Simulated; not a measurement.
KI (Pm-3m) from a database of computed structures at its r2SCAN geometry, run in a plane-wave code at 3 levels of theory. Calculated for a static, non-magnetic cell.

The r2SCANh input:
```yaml
crystal:
  lattice:
    - [4.2910851989, 0.0, 0.0]
    - [0.0, 4.2910851989, 0.0]
    - [0.0, 0.0, 4.2910851989]
  atoms:
    - { symbol: K, position: [0.0, 0.0, 0.0] }
    - { symbol: I, position: [0.5, 0.5, 0.5] }
kpoints:
  mp_grid: { grid: [4, 4, 4] }
  band_path:
    path:
      - [0.0, 0.0, 0.0]
      - [0.0, 0.5, 0.0]
      - [0.5, 0.5, 0.0]
      - [0.5, 0.5, 0.5]
      - [0.0, 0.5, 0.5]
    npoints: 1
hamiltonian:
  xc: r2scanh
scf:
  occupations: { method: fixed }
  n_extra_bands: 4
output:
  forces: true
  stress: true
  eigenvalues: true
  write_density: true
  write_potential: true
  elf: true
  volumetric_format: npy
```

Main results, then, where recorded, the levels near the gap in eV from the Fermi energy (columns number the bands from 0), one row a point of the path (Γ, X, M, R, M):
```
Crystal: 2 atoms, lattice volume = 79.014 Å³
Symmetry: 48 space group operations
Space group: Pm-3m (ITA 221)
```
```
Basis set: ecut = 500 eV, 2007 PW (Γ)
k-points: 10 of 64
hybrid outer 1: dexx = +8.510e-5 eV, tail = 2.79e-7 eV
hybrid outer 2: dexx = +2.248e-9 eV, tail = 2.98e-9 eV, Δε = 3.90e-4 eV
hybrid SCF converged: 2 outer / 7 inner (+2 warm-up)
Free energy (F): -9073.839196 eV
Fermi energy:    3.209841 eV
--- Stress (GPa, compression-positive) ---
        0.026317       0.000000       0.000000
        0.000000       0.026317       0.000000
        0.000000       0.000000       0.026317
  P = ⅓ Tr σ = 0.0263 GPa (0.263 kbar)
```
```tsv
band_9	band_10	band_11	band_12	band_13	band_14	band_15
-11.844	-0.383	-0.383	-0.383	4.573	5.864	5.864
-11.505	-2.393	-0.297	-0.297	6.708	7.395	8.245
-11.453	-1.814	-1.814	0.000	5.010	6.995	8.111
-11.258	-1.748	-1.748	-1.748	6.716	6.716	6.716
-11.453	-1.814	-1.814	0.000	5.010	6.995	8.111
```

The r2SCANh gap is indirect, 4.57 eV (M to Γ), below the direct gap of 4.96 eV at Γ.

HSE06+SOC. Against the first input these blocks differ (the band path and keys that only write files left aside):
```yaml
hamiltonian:
  xc: hse06
scf:
  occupations: { method: fixed }
  n_extra_bands: 8
magnetization:
  noncollinear: true
  spin_orbit: true
output:
  eigenvalues: true
```

```
Basis set: ecut = 420 eV, 1551 PW (Γ)
k-points: 10 of 64
Exchange kernel: α = 0.2500, screened, ω = 0.2079 Å⁻¹, Wigner–Seitz truncation, v(0) = 1040.0032 eV·Å³, q-mesh 4×4×4
hybrid outer 1: dexx = +2.646e-3 eV, tail = 8.61e-6 eV
hybrid outer 2: dexx = +6.967e-8 eV, tail = 1.64e-7 eV, Δε = 3.16e-3 eV
hybrid SCF converged: 2 outer / 8 inner (+5 warm-up)
Free energy (F): -9057.051588 eV
Fermi energy:    3.285253 eV
```
```tsv
band_18	band_19	band_20	band_21	band_22	band_23	band_24	band_25	band_26	band_27	band_28	band_29	band_30	band_31
-12.147	-12.147	-1.210	-1.210	-0.117	-0.117	-0.117	-0.117	4.241	4.241	5.708	5.708	5.708	5.708
-11.800	-11.800	-2.624	-2.624	-0.679	-0.679	-0.022	-0.022	6.423	6.423	7.308	7.308	8.002	8.002
-11.748	-11.748	-2.311	-2.311	-1.667	-1.667	0.000	0.000	4.797	4.797	6.745	6.745	7.949	7.949
-11.550	-11.550	-2.440	-2.440	-1.587	-1.587	-1.587	-1.587	6.502	6.502	6.534	6.534	6.534	6.534
-11.748	-11.748	-2.311	-2.311	-1.667	-1.667	0.000	0.000	4.797	4.797	6.745	6.745	7.949	7.949
```

With HSE06+SOC the valence top lies at M and the conduction bottom at Γ, 4.24 eV higher; the smallest vertical gap, at Γ, is 4.36 eV.

Q: Another run on the same cell gave
```
Basis set: ecut = 420 eV, 1551 PW (Γ)
k-points: 10 of 64
hybrid outer 1: dexx = +3.787e-3 eV, tail = 1.20e-5 eV
hybrid outer 2: dexx = +1.154e-7 eV, tail = 8.22e-9 eV, Δε = 4.41e-3 eV
hybrid SCF converged: 2 outer / 8 inner (+2 warm-up)
Free energy (F): -9058.633296 eV
Fermi energy:    2.849304 eV
--- Stress (GPa, compression-positive) ---
        0.261436       0.000000       0.000000
        0.000000       0.261436       0.000000
        0.000000       0.000000       0.261436
  P = ⅓ Tr σ = 0.2614 GPa (2.614 kbar)
```
```tsv
band_9	band_10	band_11	band_12	band_13	band_14	band_15
-12.150	-0.399	-0.399	-0.399	4.990	6.482	6.482
-11.800	-2.505	-0.309	-0.309	7.186	8.102	8.782
-11.749	-1.892	-1.892	0.000	5.567	7.526	8.757
-11.551	-1.819	-1.819	-1.819	7.297	7.297	7.297
-11.749	-1.892	-1.892	0.000	5.567	7.526	8.757
```
Which level of theory gave it?

A: It is PBE0, judged by the exchange loop and the size of the gap (a near hybrid could fit too), on 4×4×4; the blocks that differ from the first input, but for the band path:
```yaml
hamiltonian:
  xc: pbe0
```
The PBE0 gap is indirect, 4.99 eV (M to Γ), below the direct gap of 5.39 eV at Γ. The mean stress, +0.3 GPa, is small, and the program warns that its thresholds are loose for a hybrid's stress.

Totals of different functionals, or with and without spin-orbit coupling, can't be compared.

Only the levels marked +SOC include spin-orbit coupling.

The meshes of the hybrids are coarse, so their gaps aren't converged to the digits shown.

Cost: 6 timed runs behind this (inputs of 2 atoms) took 0.89 to 81 s of wall time each (median 12 s), on 2 threads of AMD EPYC 9R45 (Zen 5). Among them: PBE band structure, 0.89 s; PBE relaxation, 1.7 s; r2SCAN relaxation, 3.1 s; PBE0 single point, 20 s; r2SCANh single point, 22 s. Launch command: `dft run input.yaml --threads 2 --pin off --max-ram 2211MiB --backend cpu --events-out ev --progress --plain --runs-dir out`. This isn't a like-for-like benchmark. The hosts were shared with other jobs. The program was a development build.
